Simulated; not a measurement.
# ZrOs

```
Zr Os
1.0
     3.27649    0.00000    0.00000
     0.00000    3.27649    0.00000
     0.00000    0.00000    3.27649
Zr Os
1 1
Cartesian
  1.6382 1.6382 1.6382
  0.0000 0.0000 0.0000
```

Atom numbers follow the list: Zr1, Os2.

Structure from Materials Project entry mp-11541 (possibly hypothetical), not relaxed further.

Spin–orbit coupling is left out, though it moves levels of the heavy atoms by tenths of an eV or more.

Methods: DFT, PBE, all-electron LAPW, scalar-relativistic; DFT, PBE, PAW with the program's default frozen-core files, scalar-relativistic.

For LAPW: a Γ-centred 11×11×11 k mesh, Fermi–Dirac smearing of 0.05 eV, basis error target 0.25 meV/atom, no spin polarisation. PAW takes a cutoff of 420 eV at this cell. The runs share mesh, smearing and spin set-up. Values come from LAPW unless marked.

```yaml
Band_gap: "none: bands cross the Fermi level, a metal"
Density_of_states_at_the_Fermi_level_0.2_eV_bin: 0.47 states/eV per cell
Pressure_at_this_cell: 1.15 GPa
Volume_per_atom: 17.59 Å³
```

(1) Give the computed value. Bader charges (from the PAW run).

(2) Predict this quantity. Löwdin charges (with 0.22 e of the cell spilling out of the atomic basis, so their sizes and signs hang on that basis).

Results:

(1) Zr1 +1.54, Os2 -1.54 e.

(2) Zr1 0.13, Os2 0.09 e.

Of two timed runs behind this (inputs of 2 atoms), the shorter took 12 s of wall time and the longer 26 s, on one thread (processor not recorded). The program was a development build.
